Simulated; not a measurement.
Input and command of a calculation (plane waves; scalar-relativistic PAW potentials unless the input names others):

```yaml
crystal:
  lattice:
    - [2.5974490865, 0.0, 0.0]
    - [-1.2987245433, 2.249456894, 0.0]
    - [0.0, 0.0, 4.112571]
  atoms:
    - { symbol: Cu, position: [0.3333333333, 0.6666666667, 0.25] }
    - { symbol: Cu, position: [0.6666666667, 0.3333333333, 0.75] }
basis:
  ecutwfc: 420
kpoints:
  mp_grid: { grid: [24, 24, 12] }
hamiltonian:
  xc: pbe
scf:
  occupations: { method: gaussian, width: 0.15 }
  max_iter: 75
output:
  forces: true
  eigenvalues: true
  stress: true
total_charge: 6
```

```bash
dft run input.yaml --threads 1 --pin off --max-ram 2560MiB --backend cpu --events-out ev --progress --plain --runs-dir out
```

Abridged log:
```
Basis set: ecut = 420 eV, 463 PW (Γ), exchange–correlation on 36×36×60 points (8 copies of the dense FFT grid, shifted against one another)
Bands: 20, of which v1, the nominal top of the filled ones, is band 16 counted from 1 (15 counted from 0)
Symmetry: 24 space group operations
k-points: 427 of 6912
SCF iter   1: F=—  HF=-13362.681656 eV  |F-HF|=—  |Δ(HF+E_count)|=         —  Δρ=9.52e-1  dr2=1.13e2  ethr=1.77e-3  ⟨swp⟩=5.0  Hψ=38316  notcnv=0
SCF iter   2: F=—  HF=-13339.190933 eV  |F-HF|=—  |Δ(HF+E_count)|=    2.35e1  Δρ=5.02e-1  dr2=3.73e1  ethr=1.77e-3  ⟨swp⟩=4.0  Hψ=26754  notcnv=0
SCF iter   3: F=—  HF=-13334.967304 eV  |F-HF|=—  |Δ(HF+E_count)|=    4.22e0  Δρ=3.17e-1  dr2=5.93e0  ethr=1.77e-3  ⟨swp⟩=4.3  Hψ=25704  notcnv=0
SCF iter   4: F=—  HF=-13328.987687 eV  |F-HF|=—  |Δ(HF+E_count)|=    5.98e0  Δρ=1.03e-1  dr2=6.29e-1  ethr=1.77e-3  ⟨swp⟩=2.4  Hψ=20738  notcnv=0
SCF iter   5: F=—  HF=-13330.285212 eV  |F-HF|=—  |Δ(HF+E_count)|=    1.30e0  Δρ=1.43e-1  dr2=1.22e0  ethr=1.77e-3  ⟨swp⟩=2.4  Hψ=17247  notcnv=0
SCF iter   6: F=—  HF=-13330.538097 eV  |F-HF|=—  |Δ(HF+E_count)|=   2.53e-1  Δρ=1.77e-1  dr2=1.89e0  ethr=1.77e-3  ⟨swp⟩=3.5  Hψ=17284  notcnv=0
SCF iter   7: F=—  HF=-13329.688938 eV  |F-HF|=—  |Δ(HF+E_count)|=   8.49e-1  Δρ=5.99e-2  dr2=2.19e-1  ethr=1.77e-3  ⟨swp⟩=2.0  Hψ=12645  notcnv=0
SCF iter   8: F=—  HF=-13329.633495 eV  |F-HF|=—  |Δ(HF+E_count)|=   5.54e-2  Δρ=3.54e-2  dr2=7.64e-2  ethr=6.86e-4  ⟨swp⟩=1.0  Hψ=8764  notcnv=0
SCF iter   9: F=—  HF=-13329.623391 eV  |F-HF|=—  |Δ(HF+E_count)|=   1.01e-2  Δρ=3.09e-2  dr2=5.68e-2  ethr=2.39e-4  ⟨swp⟩=1.0  Hψ=8540  notcnv=0
SCF iter  10: F=—  HF=-13329.605861 eV  |F-HF|=—  |Δ(HF+E_count)|=   1.75e-2  Δρ=1.19e-2  dr2=8.38e-3  ethr=1.78e-4  ⟨swp⟩=1.0  Hψ=8540  notcnv=0
SCF iter  11: F=—  HF=-13329.603014 eV  |F-HF|=—  |Δ(HF+E_count)|=   2.85e-3  Δρ=2.33e-3  dr2=3.25e-4  ethr=2.62e-5  ⟨swp⟩=1.0  Hψ=8900  notcnv=0
SCF iter  12: F=—  HF=-13329.602902 eV  |F-HF|=—  |Δ(HF+E_count)|=   1.11e-4  Δρ=1.71e-4  dr2=1.79e-6  ethr=1.01e-6  ⟨swp⟩=1.0  Hψ=8582  notcnv=0  defer=1
SCF iter  13: F=—  HF=-13329.602894 eV  |F-HF|=—  |Δ(HF+E_count)|=   8.54e-6  Δρ=2.62e-5  dr2=4.48e-8  ethr=3.13e-10  ⟨swp⟩=4.4  Hψ=40757  notcnv=0
SCF iter  14: F=-13329.602894 eV  HF=-13329.602894 eV  |F-HF|=1.96e-8  |Δ(HF+E_count)|=   9.68e-9  Δρ=1.28e-5  dr2=9.32e-9  ethr=1.40e-10  ⟨swp⟩=2.4  Hψ=28349  notcnv=0
SCF 1 converged in 14 iterations: F = -13329.602894 eV  dr2 = 9.32e-9
SCF converged after 14 iterations
Free energy (F): -13329.602894 eV
Harris-Foulkes:  -13329.602894 eV  (|F-HF|=1.96e-8)
Internal energy: -13329.415170 eV  (E = F + TS)
E sigma→0 (E₀):  -13329.509032 eV
Entropy (-TS):   -0.187724 eV (-93.862 meV/atom)
Fermi energy:    10.051668 eV
--- Forces (eV/Å), atoms counted from 1 ---
  atom   1  Cu     0.00000000     0.00000000     0.00000000
  atom   2  Cu     0.00000000     0.00000000     0.00000000
--- Stress (GPa, compression-positive) ---
       91.517943       0.000000       0.000000
        0.000000      91.517943       0.000000
        0.000000       0.000000     100.707096
  P = ⅓ Tr σ = 94.5810 GPa (945.810 kbar)
```

What should be changed?

The fault is a net charge on a solid that should be neutral, 6 electrons a cell too few, offset by a uniform background, so that energy and pressure hang on that convention (total_charge: not typed → 6, the first being the value of the sound run). Setting it back cures it. The run converged all the same, with a total energy on another zero, pressure 94.58 GPa (with the neutralising background of the charged cell), largest force 0.000 eV/Å, no gap on the mesh, so convergence alone doesn't show that an input is right. A reference run from the same start on usual settings converged with pressure -0.35 GPa, largest force 0.000 eV/Å, no gap on the mesh.

Time: 12 s on 1 thread of Intel(R) Xeon(R) 6975P-C (Granite Rapids), on a shared host, peak memory 0.49 GiB.